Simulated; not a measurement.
# SiO2: properties at the relaxed cell

One table from this session's results is given with a row withheld; the runs are named, their logs left out.

Program: an electronic-structure code. Level of theory: DFT LDA, scalar-relativistic, plane waves, PAW. These are calculated values, not measurements.

### The system as given

It takes space group R-3 (No. 148, trigonal). Conventional cell: a = 12.470 Å, b = 12.470 Å, c = 7.103 Å, α = 90.00°, β = 90.00°, γ = 120.00°. Si (site symmetry 1) is surrounded by 4 O at 1.60 to 1.61 Å. O (site symmetry 1) has 2 Si at 1.60 to 1.61 Å in its first shell of neighbours. Around O (site symmetry 1) lie 2 Si at 1.61 Å.

Structure file:

```xyz
18
Lattice="6.2350 3.5998 2.3677 -6.2350 3.5998 2.3677 0.0000 -7.1996 2.3677" Properties=species:S:1:pos:R:3 pbc="T T T"
Si   -3.2181   -3.4006    4.4816
Si   -1.3360    4.4872    4.4816
Si    3.2181    3.4006    2.6214
Si    1.3360   -4.4872    2.6214
Si    4.5541   -1.0866    4.4816
Si   -4.5541    1.0866    2.6214
O     1.9775   -4.2466    4.0715
O     4.2271    2.1673    2.8201
O    -2.6889   -3.8359    3.0315
O    -1.9775    4.2466    3.0315
O     3.9905   -2.5771    4.2829
O     0.2366    4.7444    4.2829
O    -0.2366   -4.7444    2.8201
O    -4.2271   -2.1673    4.2829
O    -3.9905    2.5771    2.8201
O     4.6664   -0.4107    3.0315
O    -4.6664    0.4107    4.0715
O     2.6889    3.8359    4.0715
```

It goes back to an entry of the Materials Project, which need not be the stable form.

This cell was relaxed beforehand with the same method: volume 17.71 Å³/atom, gap on the mesh 5.67 eV.

The first run:

File input.yaml:

```yaml
crystal:
  lattice:
    - [6.1720503271, 3.5634349178, 2.3437418646]
    - [-6.1720503271, 3.5634349178, 2.3437418646]
    - [0.0, -7.1268698356, 2.3437418647]
  atoms:
    - { symbol: Si, position: [0.2154338373, 0.7315580833, 0.9458330605] }
    - { symbol: Si, position: [0.7315580833, 0.9458330605, 0.2154338373] }
    - { symbol: Si, position: [0.7845661627, 0.2684419167, 0.0541669395] }
    - { symbol: Si, position: [0.2684419167, 0.0541669395, 0.7845661627] }
    - { symbol: Si, position: [0.9458330605, 0.2154338373, 0.7315580833] }
    - { symbol: Si, position: [0.0541669395, 0.7845661627, 0.2684419167] }
    - { symbol: O, position: [0.535171013, 0.2180123748, 0.9664280827] }
    - { symbol: O, position: [0.8363508716, 0.1583994484, 0.1963452321] }
    - { symbol: O, position: [0.0335719173, 0.464828987, 0.7819876252] }
    - { symbol: O, position: [0.464828987, 0.7819876252, 0.0335719173] }
    - { symbol: O, position: [0.8036547679, 0.1636491284, 0.8416005516] }
    - { symbol: O, position: [0.8416005516, 0.8036547679, 0.1636491284] }
    - { symbol: O, position: [0.1583994484, 0.1963452321, 0.8363508716] }
    - { symbol: O, position: [0.1636491284, 0.8416005516, 0.8036547679] }
    - { symbol: O, position: [0.1963452321, 0.8363508716, 0.1583994484] }
    - { symbol: O, position: [0.7819876252, 0.0335719173, 0.464828987] }
    - { symbol: O, position: [0.2180123748, 0.9664280827, 0.535171013] }
    - { symbol: O, position: [0.9664280827, 0.535171013, 0.2180123748] }
basis:
  ecutwfc: 420
kpoints:
  mp_grid: { grid: [6, 6, 6] }
hamiltonian:
  xc: lda
scf:
  occupations: { method: gaussian, width: 0.02 }
output:
  forces: true
  stress: true
  eigenvalues: true
  write_density: true
  write_potential: true
  elf: true
  volumetric_format: npy
relax:
  adjacent_minimum: "off"
  f_tol: 0.01
  max_steps: 30
  cell: { stress_tol: 0.1, fix: [volume] }
```

Command:

```console
$ dft run input.yaml --threads 4 --pin off --max-ram 10240MiB --backend cpu --events-out ev --progress --plain --runs-dir out
```

Steps of the session up to this table: The cell scaled to 0.97 of its volume; Point at V/V0 = 1.03; Point at V/V0 = 0.94; Volume × 1.06; The cell scaled to 0.91 of its volume; Point at V/V0 = 1.10; The cell scaled to 0.88 of its volume.

One of the session's tables, all rows but one given; the rest of the session is left out.

It belongs to the step «Fit of the equation of state». 

```
volume (Å³/atom)  energy above the lowest point (meV/atom)  pressure (GPa)  gap on the mesh (eV)
          15.588                                       4.3            0.77                  5.80
          16.120                                       2.3            0.55                  5.75
          16.651                                       0.9            0.35                  5.72
          17.183                                         ?               ?                     ?
          17.714                                       0.0           -0.03                  5.67
          18.245                                       0.3           -0.22                  5.65
          18.777                                       1.1           -0.34                  5.63
          19.485                                       2.7           -0.47                  5.55
```

**Question.** Estimate the row for volume (Å³/atom) = 17.183.

Worked estimate for «energy above the lowest point (meV/atom)». A straight line through the neighbours (16.651, 0.9) and (17.714, 0.0) gives 0.9 + (0.0 − 0.9) × (17.183 − 16.651) / (17.714 − 16.651) = 0.4; a parabola fitted to 4 rows on both sides gives 0.2.

**Answer.** energy above the lowest point (meV/atom): 0.2; pressure (GPa): 0.15; gap on the mesh (eV): 5.69. In «energy above the lowest point (meV/atom)» the line misses by +0.2 and the parabola by 0.0.

Wall-clock times with 18 atoms in the input, where recorded: LDA cell relaxation, 41 s; LDA fixed-volume relaxation (7 runs), 44 to 73 s each. They ran on 4 threads of Intel Xeon 6975P-C (Granite Rapids). Each time covers all that its run computed. The hosts were shared, so the times are rough. The program was a development build.
